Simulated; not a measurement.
## In on a Si site in Si

Theory: DFT PBEsol, scalar-relativistic, plane waves, PAW. Settings: 420 eV cutoff, 3×3×3 k-mesh, Gaussian smearing of 0.02 eV, collinear spin in charge 0 alone.

Host crystal, relaxed:

```xyz
2
Lattice="0.0000 2.7169 2.7169 2.7169 0.0000 2.7169 2.7169 2.7169 0.0000" Properties=species:S:1:pos:R:3 pbc="T T T"
Si    4.0754    4.0754    4.0754
Si    2.7169    2.7169    2.7169
```

Supercell of 32 atoms, rows in host cell vectors: 1 1 -3; -3 1 1; 1 1 1. Atoms relax at the host's cell from a start displaced at random by 0.06 Å near the defect, so other minima may exist. The cell is small, so energies carry finite-size errors of tenths of an eV. The host's Kohn–Sham gap is 0.46 eV. Atoms are taken from and returned to the elements' standard states. Charged cells are corrected for image charges with the computed static dielectric tensor (mean 13.3) and aligned with the host's potential at far atoms (alignment terms reach 0.32 eV; the program doubts the alignment in some charges, where it is up to 0.32 eV). No band-filling term is added, and the Fermi level counts from the host's valence band top.

Starting moments were lost in some runs.

Defect: In on a Si site set at (0.750, 0.750, 0.750) of the host cell. Before relaxation its nearest neighbours are 4 Si at 2.35 Å.

```json
{"charge": "0", "E_f at the valence band top (eV)": "1.32", "over the neutral state (eV)": "0.00", "moment (μB)": "0.00", "largest move (Å)": "0.16", "atoms near the site": "4 Si at 2.51 Å"}
{"charge": "-1", "E_f at the valence band top (eV)": "1.55", "over the neutral state (eV)": "0.23", "moment (μB)": "0.00", "largest move (Å)": "0.15", "atoms near the site": "4 Si at 2.50 Å"}
```

Among the charges computed the stable one is 0 at the valence band top, changing to -1 at 0.23 eV. In charge 0 the cell has partly filled bands: a level of the defect may be part filled, the carrier may sit in the host's bands, or levels may cross between the k points, so transitions that involve it are doubtful. Without the alignment that the program doubts, the level (0/-1) would lie at 0.54 eV, outside the gap, so these runs don't decide whether the defect changes charge there.

Cost: 3 runs of about 36 core-minutes in all, on Intel Xeon Processor @ 2.50GHz (Skylake/Cascade Lake) (shared hosts).